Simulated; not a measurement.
# Cu (Fm-3m): notebook

One crystal, Cu, is run at these levels: SVWN5; tasks: single point, equation of state.

All numbers are computed with an electronic-structure code; they aren't measurements. Logs are shortened: lines on timing, memory, paths and dates and some standing lists are left out, and cuts for length are marked.

**1. The structure**

The structure is cubic, space group Fm-3m (No. 225). The conventional cell has a = 3.615 Å, b = 3.615 Å, c = 3.615 Å, α = 90.00°, β = 90.00°, γ = 90.00°. Cu (site symmetry m-3m) is surrounded by 12 Cu at 2.56 Å.

**2. Single point, SVWN5, 11.10 Å³/atom (volume scaled by 0.94)**

File input.yaml:

```yaml
crystal:
  lattice:
    - [0.0, 1.7706018915, 1.7706018915]
    - [1.7706018915, 0.0, 1.7706018915]
    - [1.7706018915, 1.7706018915, 0.0]
  atoms:
    - { symbol: Cu, position: [0.0, 0.0, 0.0] }
hamiltonian:
  xc: { exchange: slater, correlation: vwn5 }
  pseudopotentials: { kind: paw }
kpoints:
  mp_grid: { grid: [13, 13, 13] }
scf:
  occupations: { method: fermi_dirac, width: 0.05 }
output:
  forces: true
  stress: true
  eigenvalues: true
```

Potentials or basis: built-in PAW.

Launch:

```console
dft run input.yaml --threads 2 --pin off --max-ram 5120MiB --backend cpu --events-out ev --progress --plain --runs-dir out
```

Log:

```text
Warning: RAYON_NUM_THREADS=2 ignored (pool sized by the plan → 2); use --threads N
Engine: dft, x86_64-unknown-linux-gnu
Pseudopotentials: kind: paw
Pseudopotential: Cu, paw, valence charge 19, recommended cutoff 420 eV (normal), Cu.paw
Functional definition: unnamed
  exchange = slater_x
  correlation = vwn5_c
Crystal: 1 atoms, lattice volume = 11.102 Å³
Basis set: ecut = 420 eV, 229 PW (Γ)
Bands: 14, of which v1, the nominal top of the filled ones, is band 10 counted from 1 (9 counted from 0)
Symmetry: 48 space group operations
Space group: Fm-3m (ITA 225), of the structure as read, at distance tolerance 2.2e-5 Å
k-points: 84 of 2197
Non-local potential: Cu, projectors of the file, l = 0: 3, l = 1: 2, l = 2: 3, l = 3: 1
PAW form: soft (Blöchl's): semilocal exchange-correlation on the pseudo side does not see the compensation charge
PAW frozen core: Cu, regenerated for the run's functional, and the local potential with it (the file was generated under x = pbe(κ = 0.804, μ = 0.2195149727645171), c = pbe(β = 0.06672455060314922))
PAW one-centre angular grid: Cu, 590 points (default); XC on 64 Gauss nodes
Initial density: superposition of atomic densities (neutral atoms: chi_scale 0, normalization atom), corrected by the library's trained network
Initial wavefunctions: pseudopotential atomic-orbital guess
Functional: x = slater, c = vwn5
SCF iter   1: F=—  HF=-6556.056422 eV  |F-HF|=—  |Δ(HF+E_count)|=         —  Δρ=2.27e-2  dr2=2.51e-2  ethr=1.77e-3  ⟨swp⟩=5.5  Hψ=5947  notcnv=0
preconditioner: auto → none  [insulator: Δε(μ)=0.177 eV  Ē_g=17.671 eV  σ=0.050 eV  W_gap=0.51  n_scr=0 (ndim 8)  ℏωp=37.0 eV  f_vac=0.000  D(μ)=0.33/eV (n_scr^D=0)  ε∞_Penn≈5.4]
SCF iter   2: F=—  HF=-6556.049693 eV  |F-HF|=—  |Δ(HF+E_count)|=   6.73e-3  Δρ=1.98e-3  dr2=3.55e-4  ethr=1.32e-4  ⟨swp⟩=2.7  Hψ=2587  notcnv=0  defer=22
SCF iter   3: F=—  HF=-6556.049612 eV  |F-HF|=—  |Δ(HF+E_count)|=   8.09e-5  Δρ=1.43e-3  dr2=6.13e-5  ethr=1.87e-6  ⟨swp⟩=2.3  Hψ=1717  notcnv=0  defer=22
SCF iter   4: F=—  HF=-6556.049640 eV  |F-HF|=—  |Δ(HF+E_count)|=   2.75e-5  Δρ=2.58e-5  dr2=4.77e-8  ethr=3.23e-7  ⟨swp⟩=1.0  Hψ=1154  notcnv=0  defer=22
iter 5 did not close the SCF: its close was put off for the readings that it lacked (scf_convergence_deferred on its scf_iter line)
SCF iter   5: F=-6556.049640 eV  HF=-6556.049640 eV  |F-HF|=4.91e-11  |Δ(HF+E_count)|=   6.20e-8  Δρ=3.17e-6  dr2=2.18e-10  ethr=2.51e-10  ⟨swp⟩=2.0  Hψ=1945  notcnv=0  defer=22
SCF iter   6: F=-6556.049640 eV  HF=-6556.049640 eV  |F-HF|=0.00e0  |Δ(HF+E_count)|=  5.28e-11  Δρ=3.43e-7  dr2=2.98e-12  ethr=1.15e-12  ⟨swp⟩=2.2  Hψ=3462  notcnv=0
SCF 1 converged in 6 iterations: F = -6556.049640 eV  dr2 = 2.98e-12
SCF converged after 6 iterations
Free energy (F): -6556.049640 eV
Harris-Foulkes:  -6556.049640 eV  (|F-HF|=0.00e0)
Internal energy: -6556.046986 eV  (E = F + TS)
E sigma→0 (E₀):  -6556.048313 eV
Entropy (-TS):   -0.002654 eV (-2.654 meV/atom)
Fermi energy:    17.883826 eV
--- Per-component energies (eV) ---
  E_band       = -341.443917
  E_kinetic    = 301.290153
  E_local      = -3938.192080  (includes V_loc(G=0)·N_el)
  E_nonlocal   = 393.510769
  E_hartree    = 1734.567837
  E_xc         = -89.756765
  E_vxc        = -116.426756  (∫ρ·V_xc dr)
  E_paw        = -1592.767462  (= ΣΔE_a)
  E_vpaw       = -450.761774  (= ΣTr[D̂ρ^β])
  E_aug_tail   = 0.000149  (compensation charges beyond the density's cutoff)
  E_ewald      = -3365.149492
  E_core_change = 0.449906  (= ΣΔE_core)
  E_smearing   = -0.002654  (= −TS)
  E_closure    = 0.000000  (closes the sum)
  Σ components = -6556.049640   (vs F -6556.049640, Δ=0.00e0)
--- Forces (eV/Å), atoms counted from 1 ---
  atom   1  Cu    -0.00000000     0.00000000     0.00000000
  max |Σ_I F_I| component: 3.08e-33 eV/Å
--- Stress (GPa, compression-positive) ---
       -3.724919       0.000000      -0.000000
        0.000000      -3.724919       0.000000
       -0.000000      -0.000000      -3.724919
  P = ⅓ Tr σ = -3.7249 GPa (-37.249 kbar)
--- Band table (eV; the first three rows and the last of 84) ---
  k-point 0: bands = ["-94.2111", "-51.9478", "-51.9478", "-51.9478", "7.7925", "14.4499", "14.4499", "14.4499", "15.3839", "15.3839", "40.9086", "43.6813", "43.6813", "43.6813"]
  k-point 1: bands = ["-94.2099", "-51.9559", "-51.9489", "-51.9489", "8.0181", "14.3994", "14.4945", "14.4945", "15.3667", "15.3667", "39.5059", "41.9179", "43.0714", "43.0714"]
  k-point 2: bands = ["-94.2069", "-51.9783", "-51.9523", "-51.9523", "8.6781", "14.2759", "14.5913", "14.5913", "15.3499", "15.3499", "35.6012", "41.4695", "42.1416", "42.1416"]
  k-point 83: bands = ["-94.1857", "-52.0471", "-52.0355", "-52.0001", "13.2265", "13.7388", "14.0042", "15.3503", "16.1391", "22.7555", "24.7735", "26.8758", "27.4107", "45.7006"]
```

Wall time 0.69 s (2 threads of Intel Xeon Platinum 8259CL at 2.50GHz (Skylake/Cascade Lake), shared host); peak memory 0.32 GiB.

Results:

```
Free energy            : -6556.0496 eV
Pressure               : -3.7 GPa
Band gap on the k mesh : none (metal or under the smearing width)
```

Caveat: the PAW data sets come from PBE, with cores solved anew for the run's functional, which leaves a small shift of forces and pressure.

**3. Single point, SVWN5, 11.34 Å³/atom (volume scaled by 0.96)**

Changes to input.yaml since step 2:

```diff
@@ -2,5 +2,5 @@
   lattice:
-    - [0.0, 1.7706018915, 1.7706018915]
-    - [1.7706018915, 0.0, 1.7706018915]
-    - [1.7706018915, 1.7706018915, 0.0]
+    - [0.0, 1.7830713297, 1.7830713297]
+    - [1.7830713297, 0.0, 1.7830713297]
+    - [1.7830713297, 1.7830713297, 0.0]
   atoms:
@@ -18 +18,5 @@
   eigenvalues: true
+  write_density: true
+  write_potential: true
+  elf: true
+  volumetric_format: npy
```

Potentials or basis: built-in PAW.

Launch:

```console
dft run input.yaml --threads 2 --pin off --max-ram 5120MiB --backend cpu --events-out ev --progress --plain --runs-dir out
```

Wall time 0.9 s (2 threads of Intel Xeon Platinum 8259CL at 2.50GHz (Skylake/Cascade Lake), shared host); peak memory 0.34 GiB.

It converged, with:

| Property | Result |
| --- | --- |
| Free energy | -6556.0416 eV |
| Pressure | -7.1 GPa |
| Band gap on the k mesh | none (metal or under the smearing width) |

Caveat: the PAW data sets come from PBE, with cores solved anew for the run's functional, which leaves a small shift of forces and pressure.

**4. Single point, SVWN5, 11.57 Å³/atom (volume scaled by 0.98)**

File input.yaml:

```yaml
crystal:
  lattice:
    - [0.0, 1.795368762, 1.795368762]
    - [1.795368762, 0.0, 1.795368762]
    - [1.795368762, 1.795368762, 0.0]
  atoms:
    - { symbol: Cu, position: [0.0, 0.0, 0.0] }
hamiltonian:
  xc: { exchange: slater, correlation: vwn5 }
  pseudopotentials: { kind: paw }
kpoints:
  mp_grid: { grid: [13, 13, 13] }
scf:
  occupations: { method: fermi_dirac, width: 0.05 }
output:
  forces: true
  stress: true
  eigenvalues: true
```

Launch:

```console
dft run input.yaml --threads 2 --pin off --max-ram 5120MiB --backend cpu --events-out ev --progress --plain --runs-dir out
```

Run time: 0.72 s. Hardware: 2 threads of Intel Xeon Platinum 8259CL at 2.50GHz (Skylake/Cascade Lake), shared host; peak memory 0.33 GiB.

The run converged. Its results:

```
Free energy            : -6556.0288 eV
Pressure               : -10.1 GPa
Band gap on the k mesh : none (metal or under the smearing width)
```

Caveat: the PAW data sets come from PBE, with cores solved anew for the run's functional, which leaves a small shift of forces and pressure.

**5. Single point, SVWN5, 11.81 Å³/atom**

Changes to input.yaml since step 4:

```diff
@@ -2,5 +2,5 @@
   lattice:
-    - [0.0, 1.795368762, 1.795368762]
-    - [1.795368762, 0.0, 1.795368762]
-    - [1.795368762, 1.795368762, 0.0]
+    - [0.0, 1.8075, 1.8075]
+    - [1.8075, 0.0, 1.8075]
+    - [1.8075, 1.8075, 0.0]
   atoms:
```

Launch:

```console
dft run input.yaml --threads 2 --pin off --max-ram 5120MiB --backend cpu --events-out ev --progress --plain --runs-dir out
```

Wall time 0.74 s (2 threads of Intel Xeon Platinum 8259CL at 2.50GHz (Skylake/Cascade Lake), shared host); peak memory 0.34 GiB.

It converged, with:

```
Free energy            : -6556.0119 eV
Pressure               : -12.8 GPa
Band gap on the k mesh : none (metal or under the smearing width)
```

Caveat: the PAW data sets come from PBE, with cores solved anew for the run's functional, which leaves a small shift of forces and pressure.

**6. Single point, SVWN5, 12.05 Å³/atom (volume scaled by 1.02)**

Changes to input.yaml since step 5:

```diff
@@ -2,5 +2,5 @@
   lattice:
-    - [0.0, 1.8075, 1.8075]
-    - [1.8075, 0.0, 1.8075]
-    - [1.8075, 1.8075, 0.0]
+    - [0.0, 1.8194705475, 1.8194705475]
+    - [1.8194705475, 0.0, 1.8194705475]
+    - [1.8194705475, 1.8194705475, 0.0]
   atoms:
```

Potentials or basis: built-in PAW.

Launch:

```console
dft run input.yaml --threads 2 --pin off --max-ram 5120MiB --backend cpu --events-out ev --progress --plain --runs-dir out
```

Wall time 0.72 s (2 threads of Intel Xeon Platinum 8259CL at 2.50GHz (Skylake/Cascade Lake), shared host); peak memory 0.34 GiB.

The run converged. Its results:

- Free energy: -6555.9913 eV
- Pressure: -15.1 GPa
- Band gap on the k mesh: none (metal or under the smearing width)

Caveat: the PAW data sets come from PBE, with cores solved anew for the run's functional, which leaves a small shift of forces and pressure.

**7. Single point, SVWN5, 12.28 Å³/atom (volume scaled by 1.04)**

Changes to input.yaml since step 6:

```diff
@@ -2,5 +2,5 @@
   lattice:
-    - [0.0, 1.8194705475, 1.8194705475]
-    - [1.8194705475, 0.0, 1.8194705475]
-    - [1.8194705475, 1.8194705475, 0.0]
+    - [0.0, 1.8312856224, 1.8312856224]
+    - [1.8312856224, 0.0, 1.8312856224]
+    - [1.8312856224, 1.8312856224, 0.0]
   atoms:
```

Launch:

```console
dft run input.yaml --threads 2 --pin off --max-ram 5120MiB --backend cpu --events-out ev --progress --plain --runs-dir out
```

Wall time 0.7 s (2 threads of Intel Xeon Platinum 8259CL at 2.50GHz (Skylake/Cascade Lake), shared host); peak memory 0.32 GiB.

The run converged. Its results:

* Free energy: -6555.9676 eV
* Pressure: -17.1 GPa
* Band gap on the k mesh: none (metal or under the smearing width)

Caveat: the PAW data sets come from PBE, with cores solved anew for the run's functional, which leaves a small shift of forces and pressure.

**8. Single point, SVWN5, 12.52 Å³/atom (volume scaled by 1.06)**

Changes to input.yaml since step 7:

```diff
@@ -2,5 +2,5 @@
   lattice:
-    - [0.0, 1.8312856224, 1.8312856224]
-    - [1.8312856224, 0.0, 1.8312856224]
-    - [1.8312856224, 1.8312856224, 0.0]
+    - [0.0, 1.8429501765, 1.8429501765]
+    - [1.8429501765, 0.0, 1.8429501765]
+    - [1.8429501765, 1.8429501765, 0.0]
   atoms:
```

Launch:

```console
dft run input.yaml --threads 2 --pin off --max-ram 5120MiB --backend cpu --events-out ev --progress --plain --runs-dir out
```

Wall time 0.73 s (2 threads of Intel Xeon Platinum 8259CL at 2.50GHz (Skylake/Cascade Lake), shared host); peak memory 0.34 GiB.

It converged, with:

| Property | Result |
| --- | --- |
| Free energy | -6555.9411 eV |
| Pressure | -18.8 GPa |
| Band gap on the k mesh | none (metal or under the smearing width) |

Caveat: the PAW data sets come from PBE, with cores solved anew for the run's functional, which leaves a small shift of forces and pressure.

**9. Equation of state, SVWN5**

Potentials or basis: built-in PAW.

This step only gathers the single runs of the series.

What came out:

| Item | Value |
| --- | --- |
| Equilibrium volume | 10.88 Å³/atom (rough: see the caveat) |
| Bulk modulus | 190 GPa (rough) |

Energy against volume, from the lowest point:
| volume (Å³/atom) | energy (meV/atom) |
| --- | --- |
| 11.102 | 0.00 |
| 11.338 | 8.07 |
| 11.574 | 20.85 |
| 11.810 | 37.77 |
| 12.047 | 58.32 |
| 12.283 | 82.04 |
| 12.519 | 108.53 |

Caveat: the minimum lies near or beyond the end of the volumes run.
